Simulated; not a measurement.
Density of states of FeNi

```cif
data_structure
_symmetry_space_group_name_H-M 'P4/mmm'
_symmetry_Int_Tables_number 123
_cell_length_a 2.5330
_cell_length_b 2.5330
_cell_length_c 3.5820
_cell_angle_alpha 90.000
_cell_angle_beta 90.000
_cell_angle_gamma 90.000
_cell_volume 22.98
loop_
_atom_site_label
_atom_site_type_symbol
_atom_site_symmetry_multiplicity
_atom_site_Wyckoff_symbol
_atom_site_fract_x
_atom_site_fract_y
_atom_site_fract_z
_atom_site_occupancy
Fe1 Fe 1 a 0.00000 0.00000 0.00000 1
Ni1 Ni 1 d 0.50000 0.50000 0.50000 1
```

The runs use the primitive cell with vectors (2.533, 0.000, 0.000), (0.000, 2.533, 0.000), (0.000, 0.000, 3.582) Å, to which the k mesh refers.

The geometry is COD entry 9010017, unchecked; take it as a test cell.

The magnetic state is the one reached from the start moments; no search over orders was made, so it needn't be the ground state.

All numbers below come from DFT, PBE, all-electron LAPW, scalar-relativistic.

Numerical set-up: a Γ-centred 16×16×11 k mesh, Fermi–Dirac smearing of 0.05 eV, basis error target 1 meV/atom, spin-polarised from start moments Fe1 3, Ni2 1.5 μB, ending with a cell moment of 3.29 μB.

States per eV and cell, averaged over 0.4 eV, from -5.8 to 3.6 eV, with energies (bin centres) from the Fermi level; empty bins are left out. The partial columns, the largest 4 alone, are projections on Löwdin-orthogonalised atomic shells (those that the program's projection atoms carry: the occupied ones and, for some elements, an empty d or f shell; other empty shells have no column), summed over atoms of an element and both spins. Weights on diffuse s and p shells depend on that basis and aren't pure angular character.

| E (eV) | spin-up | spin-down | Ni 3d | Fe 3d | Fe 4s | Ni 4s |
| --- | --- | --- | --- | --- | --- | --- |
| -5.7 | 0.23 | 0.17 | 0.03 | 0.04 | 0.14 | 0.17 |
| -5.3 | 0.39 | 0.20 | 0.07 | 0.12 | 0.17 | 0.22 |
| -4.9 | 0.89 | 0.25 | 0.22 | 0.42 | 0.21 | 0.27 |
| -4.5 | 1.22 | 0.34 | 0.44 | 0.64 | 0.23 | 0.23 |
| -4.1 | 1.86 | 0.59 | 0.93 | 1.05 | 0.23 | 0.19 |
| -3.7 | 1.86 | 0.89 | 1.15 | 1.24 | 0.17 | 0.13 |
| -3.3 | 1.62 | 1.08 | 1.22 | 1.18 | 0.11 | 0.11 |
| -2.9 | 2.36 | 1.68 | 2.13 | 1.62 | 0.08 | 0.08 |
| -2.5 | 3.28 | 1.69 | 2.83 | 1.86 | 0.07 | 0.07 |
| -2.1 | 2.34 | 1.63 | 2.39 | 1.31 | 0.06 | 0.06 |
| -1.7 | 2.52 | 2.01 | 2.66 | 1.63 | 0.05 | 0.06 |
| -1.3 | 2.48 | 2.52 | 3.13 | 1.61 | 0.07 | 0.06 |
| -0.9 | 2.97 | 1.99 | 2.91 | 1.80 | 0.08 | 0.04 |
| -0.5 | 1.56 | 1.90 | 1.50 | 1.75 | 0.07 | 0.05 |
| -0.1 | 0.37 | 1.08 | 0.48 | 0.81 | 0.06 | 0.05 |
| 0.3 | 0.33 | 0.92 | 0.49 | 0.59 | 0.05 | 0.07 |
| 0.7 | 0.29 | 2.11 | 0.78 | 1.39 | 0.06 | 0.08 |
| 1.1 | 0.26 | 1.77 | 0.34 | 1.47 | 0.06 | 0.07 |
| 1.5 | 0.27 | 2.51 | 0.44 | 2.06 | 0.08 | 0.10 |
| 1.9 | 0.27 | 0.99 | 0.15 | 0.80 | 0.09 | 0.09 |
| 2.3 | 0.27 | 0.44 | 0.09 | 0.29 | 0.09 | 0.09 |
| 2.7 | 0.26 | 0.32 | 0.07 | 0.17 | 0.08 | 0.08 |
| 3.1 | 0.24 | 0.30 | 0.05 | 0.14 | 0.08 | 0.07 |
| 3.5 | 0.23 | 0.37 | 0.04 | 0.16 | 0.10 | 0.07 |

(1) Which of the resolved shells contributes most within 0.3 eV of the Fermi level?

(2) Where is the centre of the filled Ni 3d states between -14 eV and the top of the filled states?

Results:

(1) Fe 3d, with 54 % of all states there; Ni 3d follows with 33 %.

(2) -2.10 eV from the Fermi level.

Time and hardware: the run behind this (2 atoms in its input) took 2.2 min of wall time on one thread (processor not recorded). The program was a development build.
